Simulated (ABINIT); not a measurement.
# TaRu (P1) in ABINIT: reference runs

Aim: a first look at TaRu with PBE, on the cell as given.

Everything below comes from runs of ABINIT 10.8.3 (patched build). Logs are shortened: lines on timing, memory, paths and dates and some standing lists are left out, and cuts for length are marked. The log counts tension as positive stress, the text compression.

### Step 1. The structure

The typed cell holds 2 atoms: a = 3.010 Å, b = 3.083 Å, c = 3.421 Å, α = 83.47°, β = 84.84°, γ = 89.05°.

### Step 2. Single point, PBE

Input file run.abi:

```
# Pseudopotentials
pp_dirpath "./"
pseudos "Ta.GGA_PBE-JTH.xml, Ru.GGA_PBE-JTH.xml"

# Structure
acell 3*1.0 Angstrom
rprim
     3.0070032000     0.0213436500     0.1366946700
     0.0213436500     3.0780519900     0.1750795400
     0.1517386900     0.1943480400     3.4122499100
ntypat 2
znucl 73 44
natom 2
typat 1 2
xred
     0.5003211100     0.4999382500     0.4995223100
     0.9996788900     0.0000617500     0.0004776900
chkprim 0
chksymtnons 0
tolsym 1.0e-6

# Plane-wave basis
ecut 19.0
pawecutdg 38.0
pawxcdev 0

# k points
kptopt 1
ngkpt 9 9 8
nshiftk 1
shiftk 0.0 0.0 0.0

# Exchange and correlation
ixc 11

# Bands and occupations
nband 19
occopt 3
tsmear 0.00183747

# SCF cycle
nstep 100
tolvrs 1.0e-9

# Output
iomode 3
prtwf 0
prtden 0
prteig 0
prtebands 0
enunit 2
```

Potentials or basis: JTH PAW PBE v2.0.

Run with:

```sh
$ abinit run.abi > log 2>&1
```

run.abo:

```text
.Version 10.8.3 of ABINIT
 Symmetries : space group P1 (#  1); Bravais aP (primitive triclinic)
================================================================================
 Values of the parameters that define the memory need of the present run
     intxc =       0    ionmov =       0      iscf =      17    lmnmax =      18
     lnmax =       6     mgfft =      27  mpssoang =       3    mqgrid =    3001
     natom =       2  nloc_mem =       2    nspden =       1   nspinor =       1
    nsppol =       1      nsym =       1    n1xccc =       1    ntypat =       2
    occopt =       3   xclevel =       2
       mpw =         853          nfft =       15552          nkpt =         325
 PAW method is used; the additional fine FFT grid is defined by:
   mgfftf=        36    nfftf =     41472
================================================================================
================================================================================

--------------------------------------------------------------------------------
------------- Echo of variables that govern the present computation ------------
--------------------------------------------------------------------------------
 -outvars: echo values of preprocessed input variables --------
            acell      1.8897261259E+00  1.8897261259E+00  1.8897261259E+00 Bohr
              amu      1.80947900E+02  1.01070000E+02
          chkprim           0
      chksymtnons           0
             ecut      1.90000000E+01 Hartree
           enunit           2
                       outvar_i_n : Printing only first  50 k-points.
              ixc          11
                       outvar_i_n : Printing only first  50 k-points.
         kptrlatt        9    0    0      0    9    0      0    0    8
          kptrlen      5.11958144E+01
            natom           2
            nband          19
            ngfft          24      24      27
          ngfftdg          32      36      36
             nkpt         325
            nstep         100
             nsym           1
           ntypat           2
                       prtocc : prtvol=0, do not print more k-points.
           occopt           3
        pawecutdg      3.80000000E+01 Hartree
         pawxcdev           0
           prtden           0
        prtebands           0
           prteig           0
            prtwf           0
            rprim      3.0070032000E+00  2.1343650000E-02  1.3669467000E-01
                       2.1343650000E-02  3.0780519900E+00  1.7507954000E-01
                       1.5173869000E-01  1.9434804000E-01  3.4122499100E+00
          spgroup           1
           tolsym      1.00000000E-06
           tolvrs      1.00000000E-09
           tsmear      1.83747000E-03 Hartree
            typat      1  2
           useylm           1
                       outvars : Printing only first  50 k-points.
           xangst      1.5909345468E+00  1.6465957858E+00  1.8604151452E+00
                       3.0061114232E+00  2.1619704166E-02  1.3829158480E-01
            xcart      3.0064305776E+00  3.1116150753E+00  3.5156751049E+00
                       5.6807272939E+00  4.0855319797E-02  2.6133322078E-01
             xred      5.0032111000E-01  4.9993825000E-01  4.9952231000E-01
[... 151 lines left out ...]
              =  1.000000000000  1.000000000000  1.000000000000 angstroms
 Fermi (or HOMO) energy (hartree) =   0.27919   Average Vxc (hartree)=  -0.47327
 Eigenvalues (hartree) for nkpt= 325  k points:
 kpt#   1, nband= 19, wtk=  0.00154, kpt=  0.0000  0.0000  0.0000 (reduced coord)
  -2.40237   -2.23671   -1.30586   -1.29816   -1.29507   -1.00247   -0.99774   -0.99522
  -0.04008    0.06187    0.06796    0.16659    0.17648    0.24134    0.30869    0.35213
   0.40718    0.44527    0.47502
      occupation numbers for kpt#   1
   2.00000    2.00000    2.00000    2.00000    2.00000    2.00000    2.00000    2.00000
   2.00000    2.00000    2.00000    2.00000    2.00000    2.00000    0.00000    0.00000
   0.00000    0.00000    0.00000
 prteigrs : prtvol=0 or 1, do not print more k-points.

 Fermi (or HOMO) energy (eV) =   7.59708   Average Vxc (eV)= -12.87831
 Eigenvalues (   eV  ) for nkpt= 325  k points:
 kpt#   1, nband= 19, wtk=  0.00154, kpt=  0.0000  0.0000  0.0000 (reduced coord)
 -65.37188  -60.86410  -35.53420  -35.32461  -35.24077  -27.27854  -27.14977  -27.08131
  -1.09075    1.68348    1.84931    4.53308    4.80227    6.56729    8.39981    9.58189
  11.07988   12.11650   12.92604
 prteigrs : prtvol=0 or 1, do not print more k-points.

--- !EnergyTerms
iteration_state     : {dtset: 1, }
comment             : Components of total free energy in Hartree
kinetic             :  1.75571620839499E+01
hartree             :  2.35963009710236E+01
xc                  : -1.20803397689822E+01
Ewald energy        : -1.28763688956396E+02
psp_core            :  1.49192004590032E+01
local_psp           : -6.02805530509871E+01
PAW spherical_terms : -9.62754980538908E+00
internal            : -1.54679468067778E+02
'-kT*entropy'       : -5.12065075198713E-04
total_energy        : -1.54679980132853E+02
total_energy_eV     : -4.20905668391573E+03
...

--- !EnergyTermsDC
iteration_state     : {dtset: 1, }
comment             : '"Double-counting" decomposition of free energy'
band_energy         : -2.11085532167094E+01
Ewald energy        : -1.28763688956396E+02
psp_core            :  1.49192004590032E+01
xc_dc               : -2.65521487108010E+01
PAW spherical_terms :  6.82572324270935E+00
internal            : -1.54679467182194E+02
'-kT*entropy'       : -5.12065075198713E-04
total_energy_dc     : -1.54679979247269E+02
total_energy_dc_eV  : -4.20905665981777E+03
...

--- !EnergyTermsWithPAWCore
iteration_state     : {dtset: 1, }
comment             : 'Components of total free energy, including PAW core contributions'
Total energy        : -2.01360231183702E+04
Total energy DC     : -2.01360231174846E+04
Total energy (eV)   : -5.47929102531974E+05
Total energy DC (eV): -5.47929102507876E+05
...

 Cartesian components of stress tensor (hartree/bohr^3)
  sigma(1 1)= -3.27348001E-04  sigma(3 2)=  3.66651753E-04
  sigma(2 2)= -1.48230981E-04  sigma(3 1)=  2.89268649E-04
  sigma(3 3)= -3.06354778E-04  sigma(2 1)= -4.38005141E-05

-Cartesian components of stress tensor (GPa)         [Pressure=  7.6684E+00 GPa]
- sigma(1 1)= -9.63091069E+00  sigma(3 2)=  1.07872670E+01
- sigma(2 2)= -4.36110602E+00  sigma(3 1)=  8.51057747E+00
- sigma(3 3)= -9.01326875E+00  sigma(2 1)= -1.28865562E+00

== END DATASET(S) ==============================================================
================================================================================

 -outvars: echo values of variables after computation  --------
            acell      1.8897261259E+00  1.8897261259E+00  1.8897261259E+00 Bohr
           etotal     -1.5467997925E+02
            fcart     -3.4178776425E-04 -1.1233871382E-04  5.3603888278E-04
                       3.4178776425E-04  1.1233871382E-04 -5.3603888278E-04
            rprim      3.0070032000E+00  2.1343650000E-02  1.3669467000E-01
                       2.1343650000E-02  3.0780519900E+00  1.7507954000E-01
                       1.5173869000E-01  1.9434804000E-01  3.4122499100E+00
           strten     -3.2734800066E-04 -1.4823098076E-04 -3.0635477800E-04
                       3.6665175288E-04  2.8926864854E-04 -4.3800514106E-05
           xangst      1.5909345468E+00  1.6465957858E+00  1.8604151452E+00
                       3.0061114232E+00  2.1619704166E-02  1.3829158480E-01
             xred      5.0032111000E-01  4.9993825000E-01  4.9952231000E-01
                       9.9967889000E-01  6.1750000000E-05  4.7769000000E-04
 Calculation completed.
```

Wall time 2.5 min (1 thread of Arm Neoverse V2, shared host); peak memory 0.25 GiB.

What came out:

```
Free energy                                           : -4209.0567 eV
Pressure                                              : 7.7 GPa
Largest force                                         : 0.033 eV/Å
Band gap on the k mesh                                : none (metal or under the smearing width)
Valence electrons inside the program's atomic spheres : Ta 10.61; Ru 13.81
```

Forces on the atoms (eV/Å):
```
Ta  -0.018 -0.006  0.028
Ru   0.018  0.006 -0.028
```

The run has no spin-orbit coupling, so splittings on Ta are missing.
